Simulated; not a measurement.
The calculation used an electronic-structure code, DFT PBE, scalar-relativistic, plane waves, PAW. Settings: cutoff 420 eV, Γ-centred meshes spaced at most about 0.3 Å⁻¹ (2π included), Gaussian smearing. No spin polarisation.

Each guess is relaxed in cell and atoms at zero pressure, on a coarse mesh first where it starts far from rest and then on a converged one. The steps can't lower the symmetry of the start, but it can rise. Energies are static (0 K, no zero-point motion).

Two unrelaxed guesses for SrO:

A.

```xyz
4
Lattice="2.6086 -2.6161 0.0000 2.6086 2.6161 0.0000 0.0000 0.0000 6.5544" Properties=species:S:1:pos:R:3 pbc="T T T"
Sr    1.3043    1.3081    0.0000
Sr    1.3043   -1.3081    3.2772
O     2.6086    0.0000    4.9158
O     2.6086    0.0000    1.6386
```

B.

```xyz
6
Lattice="1.7941 1.0358 9.2127 -1.7941 1.0358 9.2127 0.0000 -2.0716 9.2127" Properties=species:S:1:pos:R:3 pbc="T T T"
Sr    0.0000    0.0000   13.8190
Sr    0.0000    0.0000   17.0999
Sr    0.0000    0.0000   10.5381
O     0.0000    0.0000    0.0000
O     0.0000    0.0000   21.4648
O     0.0000    0.0000    6.1732
```

Task: Do they relax into the same structure? If not, which is lower?

Result: No. B ends lower, by 203 meV/atom. A: Cccm at 22.4 Å³/atom → Cccm at 19.5 Å³/atom; B: R-3m at 17.1 Å³/atom → R-3m at 17.6 Å³/atom. Counting O atoms around Sr (those within 1.25 times the shortest such distance or 1.15 times the sum of covalent radii), the end of A has Sr 4 and the end of B has Sr 6. End of A. Conventional cell: a = 3.775 Å, b = 6.345 Å, c = 6.526 Å. Around Sr lie 4 O at 2.46 Å; O is surrounded by 4 Sr at 2.46 Å. End of B. Conventional cell: a = 3.614 Å, c = 27.984 Å. Sr on a site of symmetry -3m is surrounded by 6 O at 2.61 Å; Sr on a site of symmetry 3m is surrounded by 6 O at 2.58–2.61 Å; O on a site of symmetry -3m is surrounded by 6 Sr at 2.58 Å; 1 more site not described.

Ends held by symmetry can be saddle points. Neither end is the lowest form computed: that has the rock salt type, space group Fm-3m (No. 225), is reached from a cell as deposited in COD and lies 103 meV/atom below the better end. Some candidate types were left out of the draw beforehand, so a known form may be missing.
